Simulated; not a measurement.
# What spin–orbit coupling does to the bands of YbSn

```yaml
crystal:
  lattice:
    - [3.50725, 0.00000, 0.00000]
    - [0.00000, 3.50725, 0.00000]
    - [0.00000, 0.00000, 4.40000]
  atoms:
    - { symbol: Yb, position: [0.50000, 0.50000, 0.50000] }
    - { symbol: Sn, position: [0.00000, 0.00000, 0.00000] }
```

Atoms are numbered in the order listed.

The conventional cell has a = 3.507 Å, b = 3.507 Å, c = 4.400 Å, α = 90.00°, β = 90.00°, γ = 90.00°. Around Yb (atom 1) lie 8 Sn at 3.32 Å and 4 Yb at 3.51 Å. Sn (atom 2) is surrounded by 8 Yb at 3.32 Å and 4 Sn at 3.51 Å.

The cell is COD entry 1541076, as deposited and not checked against the literature; nothing was relaxed.

Semilocal functionals without a Hubbard term describe localised f shells poorly; where the shell is localised, the real material differs.

Methods: DFT, PBE, all-electron LAPW, scalar-relativistic; DFT, PBE, all-electron LAPW, Dirac equation with spin-orbit coupling.

The runs use a Γ-centred 12×12×9 k mesh, Fermi–Dirac smearing of 0.08 eV, basis error target 1 meV/atom, no spin polarisation.

Levels between -6 and 2 eV, each run counted from its own valence-band top where it has a gap, else its Fermi level. Scalar levels are listed once for both spins; with the coupling every spinor state is counted. Levels near the edges of the range can cross them.

(1) At Γ (0.000, 0.000, 0.000) the scalar-relativistic levels are -0.90, -0.54, -0.51 (×2), -0.49, -0.49 (×2), -0.48, 0.04, 0.72. What are they with spin–orbit coupling?

(2) At A (0.500, 0.500, 0.500) the scalar-relativistic levels are -4.76, -2.73 (×2), -2.37, -0.51 (×2), -0.47 (×3), -0.44, -0.40. What are they with spin–orbit coupling?

(3) At Z (0.000, 0.000, 0.500) the scalar-relativistic levels are -5.00, -0.56, -0.51, -0.50 (×2), -0.48, -0.44 (×2), 1.01, 1.76 (×2). What are they with spin–orbit coupling?

Answers

(1) -1.73 (×2), -1.70 (×2), -1.69 (×2), -0.77 (×2), -0.59 (×2), -0.38 (×2), -0.37 (×2), -0.33 (×2), 0.01 (×2), 0.59 (×2).

(2) -4.76 (×2), -2.92 (×2), -2.68 (×2), -2.41 (×2), -1.68 (×2), -1.67 (×2), -1.63 (×2), -0.36 (×2), -0.33 (×2), -0.32 (×2), -0.27 (×2).

(3) -5.07 (×2), -1.69 (×2), -1.69 (×2), -1.67 (×2), -0.37 (×2), -0.36 (×2), -0.33 (×2), -0.32 (×2), 0.86 (×2), 1.51 (×2), 1.84 (×2).

Cost: of two timed runs behind this (inputs of 2 atoms), the shorter took 27 s of wall time and the longer 8.8 min, on one thread (processor not recorded). The program was a development build.
